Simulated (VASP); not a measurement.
# BP, optimised effective potential: which settings are enough?

BP, F-43m (no. 216), 2 atoms in the cell. HF, optimised effective potential; PAW potentials P_GW, B_GW (PBE set). VASP 6.6.1.

Wanted: gap of the local potential within 0.05 eV.

POSCAR:
```
BP
1.0
    0.0000000000      2.2690000000      2.2690000000
    2.2690000000      0.0000000000      2.2690000000
    2.2690000000      2.2690000000      0.0000000000
P B
1 1
Direct
    0.7500000000      0.7500000000      0.7500000000
    0.0000000000      0.0000000000      0.0000000000
```

The series start from Bands NBANDS: 16; k mesh: 3x3x3; Plane-wave cutoff ENCUT (eV): 350. Each series keeps the choices made before it, and each single choice may use up half of a tolerance. Times cover all steps of a run.

## Bands NBANDS

| Bands NBANDS | Gap of the local potential (eV) | Time (s) |
|---|---|---|
| 8 | 1.847 | 12 |
| 16 | 1.847 | 15 |
| 34 | 1.848 | 21 |
| 64 (reference) | 1.847 | 26 |

## k mesh

| k mesh | Gap of the local potential (eV) | Time (s) |
|---|---|---|
| 2x2x2 | 1.665 | 6.1 |
| 3x3x3 | 1.847 | 12 |
| 4x4x4 (reference) | 1.880 | 52 |

## Plane-wave cutoff ENCUT (eV)

| Plane-wave cutoff ENCUT (eV) | Gap of the local potential (eV) | Time (s) |
|---|---|---|
| 250 | 1.826 | 31 |
| 300 | 1.878 | 30 |
| 350 | 1.880 | 52 |
| 400 (reference) | 1.880 | 73 |

## Question

The rows run from the loosest to the tightest. For each series: choose the loosest value from which every tighter one stays within half of the tolerance.

## Answer

- Bands NBANDS: 8
- k mesh: 4x4x4, the tightest run, since the next looser one is off by more than half of the tolerance (convergence isn't shown beyond it)
- Plane-wave cutoff ENCUT (eV): 300

## All choices together

| Input | Gap of the local potential (eV) | Time (s) |
|---|---|---|
| start from PBE, otherwise as the series begins (naive) | 1.853 | 7.0 |
| chosen settings | 1.878 | 30 |
| reference settings throughout | 1.881 | 114 |

The chosen settings stay within the tolerance of the reference run, but the reference itself isn't shown to be converged in: k mesh.

The naive input against the chosen one: 2 runs instead of 3; 3 × 3 × 3 k points instead of 4 × 4 × 4; ENCUT 350 instead of 300.

## The input

INCAR.step1:
```
SYSTEM = BP
ENCUT = 300
GGA = PE
ISMEAR = 0
LREAL = .False.
LWAVE = .True.
PREC = Normal
SIGMA = 0.05
```

INCAR.step2:
```
SYSTEM = BP
AEXX = 1.0
AGGAC = 0.0
ALDAC = 0.0
ALGO = Normal
EDIFF = 1E-5
ENCUT = 300
EXXOEP = 1
GGA = PE
ISMEAR = 0
LHFCALC = .True.
LREAL = .False.
LVTOT = .True.
LWAVE = .True.
NBANDS = 16
NELM = 60
PREC = Normal
PRECFOCK = Normal
SIGMA = 0.05
```

INCAR.step3, as INCAR.step2 but for:
```
- EXXOEP = 1
- LVTOT = .True.
- LWAVE = .True.
- NBANDS = 16
+ EXXOEP = 2
+ ICHARG = 4
+ LWAVE = .False.
+ NBANDS = 8
```

KPOINTS:
```
Automatic mesh
0
Gamma
  4 4 4
  0 0 0
```

Commands (each step's output is kept before the next begins):
```
cat potpaw_PBE.64/P_GW/POTCAR potpaw_PBE.64/B_GW/POTCAR > POTCAR
cp INCAR.step1 INCAR
mpirun -np 4 vasp_std > vasp.out
cp INCAR.step2 INCAR
mpirun -np 4 vasp_std > vasp.out
cp INCAR.step3 INCAR
mpirun -np 4 vasp_std > vasp.out
```

The naive input happens to agree within the tolerance here, in 7.0 s.

Limits: The plane-wave cutoff lies under the usual one for these potentials, so absolute numbers hold a basis-set error.

The chosen input took VASP 6.6.1 30 s on 4 cores (Intel Xeon Platinum 8488C (Sapphire Rapids)), a shared host.

## An input that fails: PREC = Accurate

VASP's message: vaspwave.h5 with a pot dataset required to continue!.

Changes against the starting input:
```
(all steps)
- PREC = Normal
+ PREC = Accurate
```
